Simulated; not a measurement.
Relaxing BO

Level of theory: DFT r2SCAN, scalar-relativistic, plane waves, PAW. (500 eV cutoff, 18×18×8 k-mesh, Gaussian smearing of 0.10 eV, no spin polarisation)

What was changed in BN: N → O on all its sites, cell and atoms relaxed.

Command:

```bash
dft run input.yaml --threads 1 --pin off --max-ram 2560MiB --backend cpu --events-out ev --progress --plain --runs-dir out
```

Input:

```yaml
crystal:
  lattice:
    - [2.5192054833, 0.0, 0.0]
    - [-1.2596027416, 2.1816959459, 0.0]
    - [0.0, 0.0, 6.5001923438]
  atoms:
    - { symbol: B, position: [0.0, 0.0, 0.0] }
    - { symbol: B, position: [0.3333333333, 0.6666666667, 0.5] }
    - { symbol: O, position: [0.3333333333, 0.6666666667, 0.0] }
    - { symbol: O, position: [0.6666666667, 0.3333333333, 0.5] }
basis:
  ecutwfc: 500
kpoints:
  mp_grid: { grid: [18, 18, 8] }
hamiltonian:
  xc: r2scan
scf:
  occupations: { method: gaussian, width: 0.1 }
output:
  forces: true
  stress: true
  eigenvalues: true
relax:
  adjacent_minimum: "off"
  f_tol: 0.01
  max_steps: 60
  cell: { stress_tol: 0.1 }
```

F is the free energy. Steps run on the plane waves of an earlier cell, but the last one, and at times one on the way, on a freshly chosen basis, so a repeated geometry can differ a little in energy.

Steps:

```csv
step,F − F(1) (eV),largest force component (eV/Å),V (Å³/atom),P (GPa)
1,0.0000,0.000,8.931,-0.76
2,-0.0010,0.000,8.833,-0.22
3,-0.0010,0.000,8.814,-0.04
4,-0.0008,0.000,8.814,-0.04
```

Relaxed structure:

```yaml
crystal:
  lattice:
    - [2.51726, 0.00000, 0.00000]
    - [-1.25863, 2.18001, 0.00000]
    - [0.00000, 0.00000, 6.42477]
  atoms:
    - { symbol: B, position: [0.00000, 0.00000, 0.00000] }
    - { symbol: B, position: [0.33333, 0.66667, 0.50000] }
    - { symbol: O, position: [0.33333, 0.66667, 0.00000] }
    - { symbol: O, position: [0.66667, 0.33333, 0.50000] }
```

The structure is hexagonal, space group P-6m2 (No. 187). The conventional cell has a = 2.517 Å, b = 2.517 Å, c = 6.425 Å, α = 90.00°, β = 90.00°, γ = 120.00°. B (site symmetry -6m2) is surrounded by 3 O at 1.45 Å. B (site symmetry -6m2) is surrounded by 3 O at 1.45 Å. Around O (site symmetry -6m2) lie 3 B at 1.45 Å. Around O (site symmetry -6m2) lie 3 B at 1.45 Å.

The run converged. Time: 44 s on 1 thread of Intel(R) Xeon(R) 6975P-C (Granite Rapids) (shared host), peak memory 0.56 GiB.